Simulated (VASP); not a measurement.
Set up this calculation in VASP 6.6.1, as the native input.

| Property | Result |
| --- | --- |
| Task | single point |
| Functional | PBE |
| Potentials or basis | VASP PAW PBE potentials, release 64 (Sr_sv, Ge_d, Ga_d, H) |
| Cutoff | 520 eV |
| k mesh | 7 × 7 × 6 |
| Occupations | fermi-dirac, width 0.05 eV |
| Spin | no spin polarisation |
| Further INCAR settings | ALGO = Normal; EDIFF = 1e-07; NBANDS = 27 |

The structure of SrGaGeH lies in POSCAR:

```
SrGaGeH
1.0
    4.2502000000      0.0000000000      0.0000000000
   -2.1251000000      3.6807811712      0.0000000000
    0.0000000000      0.0000000000      5.0207000000
Sr Ge Ga H
1 1 1 1
Direct
    0.3313120000      0.6692540000      0.0038760000
    0.6603270000      0.3262030000      0.4363490000
   -0.0155340000     -0.0093620000      0.5622280000
   -0.0066000000     -0.0198150000      0.9011520000
```

The cell isn't the ideal one: atoms moved at random, drawn with an rms of 0.05 Å.

One way to write it, as run:

INCAR

```
SYSTEM = SrGaGeH
PREC = Accurate ; ENCUT = 520
EDIFF = 1E-7 ; ISMEAR = -1
SIGMA = 0.05 ; LREAL = .FALSE.
LASPH = .TRUE. ; NELM = 100
ALGO = Normal ; ISIF = 2
LWAVE = .FALSE. ; LCHARG = .TRUE.
GGA = PE ; LELF = .TRUE.
LVHAR = .TRUE. ; NBANDS = 27
```

KPOINTS

```
regular mesh
0
G
  7 7 6
  0 0 0
```

Potentials or basis: VASP PAW PBE potentials, release 64 (Sr_sv, Ge_d, Ga_d, H).

Command:

```console
$ cat potpaw_PBE.64/Sr_sv/POTCAR potpaw_PBE.64/Ge_d/POTCAR potpaw_PBE.64/Ga_d/POTCAR potpaw_PBE.64/H/POTCAR > POTCAR
$ mpirun -np 1 vasp_std > vasp.out
```

It gave:

```
Pressure               : 0.4 GPa
Largest force          : 0.401 eV/Å
Band gap on the k mesh : 0.33 eV, direct
```

Caveat: an odd mesh through Γ misses points on the zone boundary, where band edges often lie.

It took 3.8 min on 1 thread of Intel(R) Xeon(R) Platinum 8488C (Sapphire Rapids) (shared host), peak memory 0.47 GiB.
